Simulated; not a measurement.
# Orbital-resolved density of states of YbZn

```
CELL_PARAMETERS angstrom
3.61177 0.00000 0.00000
0.00000 3.61177 0.00000
0.00000 0.00000 3.61177
ATOMIC_POSITIONS crystal
Yb 0.00000 0.00000 0.00000
Zn 0.50000 0.50000 0.50000
```

Atom numbers follow the list: Yb1, Zn2.

Structure from Materials Project entry mp-1703 (possibly hypothetical), not relaxed further.

Semilocal functionals without a Hubbard term describe localised f shells poorly; where the shell is localised, the real material differs.

Spin–orbit coupling is left out, though it moves levels of the heavy atoms by tenths of an eV or more.

All numbers below come from an electronic-structure code, DFT, r2SCAN, all-electron LAPW, scalar-relativistic.

Numerical set-up: a Γ-centred 9×9×9 k mesh, Fermi–Dirac smearing of 0.05 eV, basis error target 0.5 meV/atom, no spin polarisation.

States per eV for one atom of each kind, in 0.4 eV bins named by their centres, from the Fermi level, projected on a minimal set of Löwdin-orthogonalised atomic shells; orbitals are real harmonics on the Cartesian axes, equal curves share a column, and empty bins are left out, as is all above 4.5 eV, near the top of the computed bands.

Yb1 4f:

```
# E all fz3 fxz2=fyz2 fz(x2-y2) fxyz fx(x2-3y2)=fy(3x2-y2)
-7.1 0.01 0.00 0.00 0.00 0.00 0.00
-2.7 0.01 0.00 0.00 0.00 0.00 0.00
-2.3 0.01 0.00 0.00 0.00 0.00 0.00
-1.9 0.02 0.00 0.00 0.00 0.00 0.00
-1.5 0.08 0.01 0.01 0.02 0.00 0.01
-1.1 0.40 0.04 0.07 0.08 0.02 0.06
-0.7 2.26 0.19 0.34 0.44 0.39 0.28
-0.3 31.20 4.70 4.38 4.20 4.52 4.51
0.1 0.65 0.03 0.13 0.19 0.01 0.09
0.5 0.16 0.01 0.03 0.05 0.00 0.02
0.9 0.05 0.00 0.01 0.01 0.00 0.01
1.3 0.02 0.00 0.00 0.00 0.01 0.00
1.7 0.01 0.00 0.00 0.00 0.01 0.00
2.1 0.02 0.00 0.00 0.00 0.01 0.00
2.5 0.02 0.00 0.00 0.00 0.01 0.00
2.9 0.01 0.00 0.00 0.00 0.00 0.00
3.3 0.01 0.00 0.00 0.00 0.00 0.00
3.7 0.01 0.00 0.00 0.00 0.00 0.00
```

Yb1 5d:

```
# E all dz2=dx2-y2 dxz=dyz=dxy
-7.5 0.03 0.01 0.00
-7.1 0.16 0.02 0.04
-6.7 0.02 0.00 0.00
-6.3 0.04 0.01 0.01
-5.9 0.07 0.01 0.02
-5.5 0.10 0.01 0.03
-5.1 0.15 0.01 0.04
-4.7 0.25 0.02 0.07
-4.3 0.40 0.01 0.13
-3.9 0.46 0.00 0.15
-3.5 0.22 0.00 0.07
-3.1 0.15 0.02 0.04
-2.7 0.17 0.05 0.02
-2.3 0.21 0.08 0.02
-1.9 0.26 0.10 0.02
-1.5 0.43 0.14 0.05
-1.1 1.16 0.16 0.28
-0.7 0.71 0.08 0.18
-0.3 0.57 0.11 0.12
0.1 0.76 0.17 0.14
0.5 0.78 0.21 0.12
0.9 0.78 0.24 0.10
1.3 0.82 0.30 0.07
1.7 0.57 0.20 0.05
2.1 0.64 0.23 0.06
2.5 1.86 0.63 0.20
2.9 1.23 0.17 0.30
3.3 1.49 0.24 0.33
3.7 0.84 0.12 0.20
4.1 0.89 0.18 0.18
```

Zn2 3d:

```
# E all dz2=dx2-y2 dxz=dyz=dxy
-7.5 2.13 0.47 0.40
-7.1 22.55 4.46 4.54
-6.7 0.03 0.00 0.01
-6.3 0.01 0.00 0.00
-5.9 0.01 0.00 0.00
-5.5 0.01 0.00 0.00
-5.1 0.01 0.00 0.00
-4.7 0.02 0.01 0.00
-4.3 0.02 0.01 0.00
-3.9 0.02 0.01 0.00
-1.9 0.01 0.00 0.00
-1.5 0.01 0.00 0.00
-1.1 0.01 0.00 0.00
-0.7 0.01 0.00 0.00
-0.3 0.02 0.00 0.00
0.1 0.01 0.00 0.00
0.5 0.01 0.00 0.00
0.9 0.01 0.00 0.00
1.3 0.01 0.00 0.00
1.7 0.01 0.00 0.00
2.1 0.01 0.00 0.00
2.5 0.01 0.00 0.00
3.3 0.01 0.00 0.00
3.7 0.01 0.00 0.00
4.1 0.01 0.00 0.00
```

Yb1 6s:

```
# E all
-7.5 0.02
-7.1 0.10
-6.7 0.08
-6.3 0.10
-5.9 0.11
-5.5 0.11
-5.1 0.10
-4.7 0.11
-4.3 0.07
-3.9 0.03
-3.5 0.01
-3.1 0.02
-2.7 0.06
-2.3 0.09
-1.9 0.13
-1.5 0.21
-1.1 0.28
-0.7 0.08
-0.3 0.11
0.1 0.04
0.5 0.03
0.9 0.03
1.3 0.02
1.7 0.04
2.1 0.21
2.5 0.35
2.9 0.18
3.3 0.14
3.7 0.13
4.1 0.05
```

Zn2 4s:

```
# E all
-7.5 0.01
-7.1 0.08
-6.7 0.07
-6.3 0.10
-5.9 0.13
-5.5 0.16
-5.1 0.21
-4.7 0.37
-4.3 0.40
-3.9 0.31
-3.5 0.13
-3.1 0.07
-2.7 0.06
-2.3 0.04
-1.9 0.03
-1.5 0.04
-1.1 0.05
-0.7 0.03
-0.3 0.03
0.1 0.04
0.5 0.02
0.9 0.03
1.3 0.03
1.7 0.04
2.1 0.12
2.5 0.08
2.9 0.04
3.3 0.05
3.7 0.07
4.1 0.01
```

The run behind this (2 atoms in its input) took 30 s (wall time) on one thread (processor not recorded). The program was a development build.
